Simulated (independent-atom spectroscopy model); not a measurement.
TiCl₃: microprobe k-ratios

Material: TiCl₃, density 2.664 g/cm³ (from a cell in the Crystallography Open Database). Simulated microprobe data: single-scattering Monte Carlo (8000 tracks, Dirac elastic cross sections, Joy-Luo stopping), k-ratios against notional pure-element standards, absorption on the way out, no fluorescence or Coster-Kronig feeding. H to Be give no line.

Beam 10 keV at normal incidence, take-off angle 40°.

| line | mass share (%) | k-ratio | k / mass fraction | escaping fraction | mean depth (nm) |
| --- | --- | --- | --- | --- | --- |
| Ti Kα | 31.0 | 0.287 | 0.92 | 0.96 | 240 |
| Cl Kα | 69.0 | 0.702 | 1.02 | 0.96 | 300 |

Run: 0.40 s of CPU time on 1 thread of Intel(R) Xeon(R) Processor @ 2.60GHz (shared host), peak memory 0.87 GiB. The time includes the standards where they had not yet been cached.
